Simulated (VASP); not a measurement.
K2Te: single point with PBE

K2Te:

```
CELL_PARAMETERS angstrom
0.00000 4.09119 4.09119
4.09119 0.00000 4.09119
4.09119 4.09119 0.00000
ATOMIC_POSITIONS crystal
K 0.75000 0.75000 0.75000
K 0.25000 0.25000 0.25000
Te 0.00000 0.00000 0.00000
```

The cell comes from a database or a generator and needn't be the stable form of this composition.

```json
{
  "Program": "VASP 6.6.1",
  "Task": "single point",
  "Functional": "PBE",
  "Potentials or basis": "VASP PAW PBE potentials, release 64 (K_sv, Te)",
  "Cutoff": "520 eV",
  "k mesh": "4 × 4 × 4",
  "Occupations": "gaussian, width 0.1 eV",
  "Spin": "no spin polarisation"
}
```

| Property | Result |
| --- | --- |
| Pressure | 0.3 GPa |
| Band gap on the k mesh | 2.18 eV, indirect (least direct gap 2.23 eV) |

Levels at points of the mesh, in eV from the valence-band top:
```
           k point  band 8  band 9  band 10  band 11  band 12  band 13  band 14  band 15  band 16  band 17
(0.00, 0.00, 0.00)  -13.01   -8.52    -0.05    -0.05    -0.05     2.18     4.98     4.98     6.48     6.48
(0.50, 0.00, 0.00)  -13.06   -8.39    -0.71     0.00     0.00     3.96     4.65     4.99     4.99     6.67
(0.50, 0.50, 0.00)  -12.98   -8.35    -0.77    -0.03    -0.03     3.14     4.29     6.02     6.37     6.63
```

Run time: 18 s on 1 thread of Intel(R) Xeon(R) 6975P-C (Granite Rapids) (shared host), peak memory 0.31 GiB.

Caveat: spin-orbit coupling is left out, which moves the levels of the heavy elements. A k mesh can miss the band edges.
